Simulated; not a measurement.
How TiH2 stores the work of compression

Method: DFT PBE, scalar-relativistic, plane waves, PAW. Run with 420 eV cutoff, 16×16×16 k-mesh, Gaussian smearing of 0.10 eV, no spin polarisation.

The relaxed crystal:

```xyz
3
Lattice="0.0000 2.2113 2.2113 2.2113 0.0000 2.2113 2.2113 2.2113 0.0000" Properties=species:S:1:pos:R:3 pbc="T T T"
Ti    0.0000    0.0000    0.0000
H     1.1057    1.1057    1.1057
H     3.3170    3.3170    3.3170
```

Cell and atoms were relaxed at each target pressure within the start's symmetry (Fm-3m), at zero temperature; other phases can be more stable under pressure. H = E + PV with P the target; E is the free energy at the smearing used, whose derivative the pressure is, per atom and counted from zero pressure. The mesh named is that at zero pressure; some other pressures ran on another.

```tsv
P (GPa)	V (Å³/atom)	E − E0 (meV)	H − H0 (meV)
0	7.209	0.0	0.0
1	7.159	0.2	44.8
4	7.016	2.4	177.5
12	6.696	18.1	519.6
25	6.293	64.0	1045.8
50	5.743	189.6	1982.0
90	5.167	436.0	3338.5
```

**Question.** Thermodynamics gives dH/dP = V along a relaxed path. Integrate V over P by the trapezoid rule and compare with the computed enthalpies.

**Answer.** With 1 eV/Å³ = 160.22 GPa, each step adds the mean volume times ΔP / 160.22:
```tsv
P (GPa)	∫V dP (meV)	H − H0 (meV)	difference (meV)
1	44.8	44.8	0.0
4	177.5	177.5	0.0
12	519.9	519.6	0.3
25	1046.8	1045.8	1.0
50	1985.9	1982.0	3.9
90	3347.8	3338.5	9.3
```

V(P) curves upward, so the trapezoid rule runs high; integrating a smooth curve through the same points puts that excess at about 9.2 meV at 90 GPa, against the 9.3 meV found.

**Question.** At 90 GPa, how much of the enthalpy change is stored energy and how much is the PV term?

**Answer.** E rises by 436 meV/atom and PV is 90 × 5.167 / 160.22 = 2902 meV/atom, so PV makes 87 % of ΔH. So between rival structures at high pressure a small difference in volume can outweigh the difference in energy: 1 % of this volume is worth 29.0 meV/atom at this pressure.

**Question.** What bulk modulus do the lowest pressures give?

**Answer.** From the pressures that the runs reached, -1.00 GPa (7.261 Å³) and 1.00 GPa (7.159 Å³), B = −ΔP/Δln V = 2.00 / 0.0142 = 141 GPa, a mean over that range.

Run times: 8 of the runs behind this (inputs of 3 atoms) took 6.6 to 13 s of wall time each (median 11 s), on one thread (processor not recorded). Of these: PBE cell relaxation, 12 s. The program was a development build.
